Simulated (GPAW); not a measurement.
Here is a GPAW 26.7.0 calculation.

run.py

```python
from ase.eos import EquationOfState
from ase.io import Trajectory, read
from ase.units import GPa
from gpaw import GPAW, PW, setup_paths

setup_paths.insert(0, '.')

atoms = read('AlAs.xyz')

traj = Trajectory('eos.traj', 'w')
volumes, energies = [], []
for x in [0.94, 0.96, 0.98, 1.0, 1.02, 1.04, 1.06]:
    a = atoms.copy()
    a.set_cell(atoms.cell * x**(1 / 3), scale_atoms=True)
    calc = GPAW(mode=PW(600),
                xc='PBE',
                kpts={'size': (8, 8, 8), 'gamma': True},
                occupations={'name': 'fermi-dirac', 'width': 0.05},
                setups={'Al': 'jth', 'As': 'jth'},
                nbands=-7,
                convergence={'density': 1e-05, 'energy': 1e-05},
                maxiter=150,
                txt=f'eos-{x:.2f}.txt')
    a.calc = calc
    energies.append(a.get_potential_energy(force_consistent=True))
    volumes.append(a.get_volume())
    p = -a.get_stress()[:3].mean() / GPa
    calc.write(f'eos-{x:.2f}.gpw')
    traj.write(a)
    print(f'{x:.2f} {volumes[-1]:10.4f} A^3 {energies[-1]:14.6f} eV {p:9.3f} GPa', flush=True)

v0, e0, B = EquationOfState(volumes, energies, eos='birchmurnaghan').fit()
print(f'V0 = {v0:.4f} A^3, E0 = {e0:.6f} eV, B0 = {B / GPa:.2f} GPa')
```

The input AlAs.xyz:

```xyz
2
Lattice="0.0000000000 2.8304000000 2.8304000000 2.8304000000 0.0000000000 2.8304000000 2.8304000000 2.8304000000 0.0000000000" Properties=species:S:1:pos:R:3 pbc="T T T"
As     4.2456000000      4.2456000000      4.2456000000
Al     0.0000000000      0.0000000000      0.0000000000
```

Potentials or basis: JTH PAW 2.0, PBE, pw.

Command:

```console
$ OMP_NUM_THREADS=1 python run.py
```

Problem. What does it give for the pressure derivative of the bulk modulus?

Solution. 4.3.

Problem. What does it give for the equilibrium volume?

Solution. 23.47 Å³/atom.

Energy against volume, from the lowest point:
| volume (Å³/atom) | energy (meV/atom) |
| --- | --- |
| 21.314 | 49.40 |
| 21.768 | 29.67 |
| 22.221 | 15.37 |
| 22.675 | 5.97 |
| 23.128 | 0.99 |
| 23.582 | 0.00 |
| 24.035 | 2.61 |

Caveat: the program truncates these outside data sets. Zero-point motion and thermal expansion aren't in these numbers.

Timing: the PBE equation of state behind this (2 atoms in its input) took 40 s of wall time on one thread of AMD EPYC 9R45 (Zen 5). The host was shared with other jobs.
